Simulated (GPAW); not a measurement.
Input of a GPAW 26.7.0 run:

The input run.py:

```python
from ase import Atoms
from ase.filters import FrechetCellFilter
from ase.io import write
from ase.optimize import BFGS
from ase.units import GPa
from gpaw import GPAW, PW, setup_paths

setup_paths.insert(0, '.')

atoms = Atoms(['Ti', 'Si'],
              cell=[[3.798949, 0.0, 0.0],
                    [0.0, 1.806697, 2.139481],
                    [0.0, -1.806697, 2.139481]],
              scaled_positions=[[0.0, 0.044836, 0.044836],
                                [0.5, 0.556664, 0.556664]],
              pbc=True)

calc = GPAW(mode=PW(600),
            xc='PBEsol',
            kpts={'size': (6, 8, 8), 'gamma': True},
            occupations={'name': 'fermi-dirac', 'width': 0.05},
            nbands=18,
            convergence={'density': 1e-05, 'forces': 0.0001},
            maxiter=150,
            txt='gpaw.txt')
atoms.calc = calc
opt = BFGS(FrechetCellFilter(atoms, scalar_pressure=10 * GPa), trajectory='relax.traj', logfile='-')
done = opt.run(fmax=0.02, steps=60)
calc.write('gs.gpw')
write('result.traj', atoms)
print('Converged:', done)
print('Cell:', atoms.cell.cellpar().round(4))
print('Volume:', round(atoms.get_volume(), 4))
print(atoms.get_scaled_positions().round(5))
```

Potentials or basis: PAW data sets generated in the run's folder for this functional, pw.

Launch:

```sh
$ gpaw-setup -f PBEsol Si Ti
$ OMP_NUM_THREADS=1 python run.py
```

Estimate the space group after relaxing (to 0.05 Å).

Cmmm (No. 65).

Predict the band gap on the k mesh.

none (metal or under the smearing width).

Predict the relaxed cell.

a = 3.776 Å, b = 2.656 Å, c = 2.656 Å, α = 84.19°, β = 90.00°, γ = 90.00°.

Final structure:
```yaml
crystal:
  lattice:
    - [3.77554, 0.00000, 0.00000]
    - [0.00000, 1.78078, 1.97125]
    - [0.00000, -1.78078, 1.97125]
  atoms:
    - { symbol: Ti, position: [0.00000, 0.05061, 0.05061] }
    - { symbol: Si, position: [0.50000, 0.55089, 0.55089] }
```

Caveat: the real-space grid changes only in steps as the cell moves.

Timing: the PBEsol cell relaxation behind this (2 atoms in its input) took 3.1 min on one thread of Arm Neoverse V2. The host was shared with other jobs, which can slow a run.
